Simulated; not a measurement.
## K₂HS₂NO₆: Quadrupolar parameters

The cell is a structure deposited in the COD whose atoms were relaxed with PBE, the cell held.

Space group C2/c (No. 15); a = 12.4300, b = 7.4580, c = 7.1750 Å, β = 91.18°.

| site | Wyckoff | site symmetry | x | y | z |
| --- | --- | --- | --- | --- | --- |
| K | 8f | 1 | 0.8453 | 0.1374 | 0.6343 |
| H | 4e | 2 | 0.5000 | 0.9422 | 0.7500 |
| S | 8f | 1 | 0.3988 | 0.1761 | 0.6311 |
| N | 4e | 2 | 0.5000 | 0.0786 | 0.7500 |
| O13 | 8f | 1 | 0.3304 | 0.0235 | 0.5800 |
| O17 | 8f | 1 | 0.4443 | 0.2722 | 0.4710 |
| O21 | 8f | 1 | 0.3487 | 0.3024 | 0.7609 |

One atom of each set is listed; the run and its k-mesh use a cell of 24 atoms with edges of 7.25, 7.25, 7.18 Å.

Computed with an electronic-structure code: DFT, r2SCAN, plane waves and PAW, scalar-relativistic, 500 eV cutoff, Γ-centred 3×3×3 k-points, Fermi–Dirac smearing 0.02 eV.

Conventions: |V_zz| ≥ |V_yy| ≥ |V_xx|, η = (V_xx − V_yy)/V_zz, C_Q = eQV_zz/h.

³⁹K: I = 3/2, Q = 60.30 mb; ²H: I = 1, Q = 2.858 mb; S-33: I = 3/2, Q = -69.40 mb; ¹⁴N: I = 1, Q = 20.44 mb; 17O: I = 5/2, Q = -25.58 mb. Q values from Pyykkö, Mol. Phys. 116, 1328 (2018).

```json
{"site": "K", "atoms": "4", "first shell": "9 O at 2.66–3.22 Å; also 1 K at 3.46 Å", "V_xx, V_yy, V_zz (10²¹ V/m²)": "0.15, 1.08, -1.23", "η": "0.76", "C_Q (MHz)": "-1.79"}
{"site": "H", "atoms": "2", "first shell": "1 N at 1.02 Å", "V_xx, V_yy, V_zz (10²¹ V/m²)": "-1.30, -2.15, 3.46", "η": "0.25", "C_Q (MHz)": "0.239"}
{"site": "S", "atoms": "4", "first shell": "3 O at 1.46–1.48 Å, 1 N at 1.67 Å", "V_xx, V_yy, V_zz (10²¹ V/m²)": "-1.96, -2.83, 4.79", "η": "0.18", "C_Q (MHz)": "-8.03"}
{"site": "N", "atoms": "2", "first shell": "1 H at 1.02 Å, 2 S at 1.67 Å", "V_xx, V_yy, V_zz (10²¹ V/m²)": "4.69, 7.96, -12.65", "η": "0.26", "C_Q (MHz)": "-6.25"}
{"site": "O13", "atoms": "4", "first shell": "1 S at 1.46 Å; also 3 K at 2.90–3.14 Å", "V_xx, V_yy, V_zz (10²¹ V/m²)": "-5.15, -8.05, 13.20", "η": "0.22", "C_Q (MHz)": "-8.16"}
{"site": "O17", "atoms": "4", "first shell": "1 S at 1.48 Å; also 3 K at 2.77–3.22 Å", "V_xx, V_yy, V_zz (10²¹ V/m²)": "-5.97, -7.63, 13.61", "η": "0.12", "C_Q (MHz)": "-8.42"}
{"site": "O21", "atoms": "4", "first shell": "1 S at 1.47 Å; also 3 K at 2.66–2.82 Å", "V_xx, V_yy, V_zz (10²¹ V/m²)": "-5.46, -7.85, 13.31", "η": "0.18", "C_Q (MHz)": "-8.23"}
```

At O13, O17 and O21 V_zz points along its bond to S (within 2°) in each case. At H V_zz points along its bond to N (within 1°). At S V_zz points along its one bond to N (within 4°).

The largest force is 0.8 eV/Å, so the atoms aren't at the calculated equilibrium and relaxing them would move these values.

The run behind this (24 atoms in its input) took 2 min on one thread of Arm Neoverse N1. Launch command: `dft run input.yaml --threads 1 --pin off --max-ram 3072MiB --backend cpu --events-out ev --progress --plain --runs-dir out`. The host was shared with other jobs. The program was a development build.
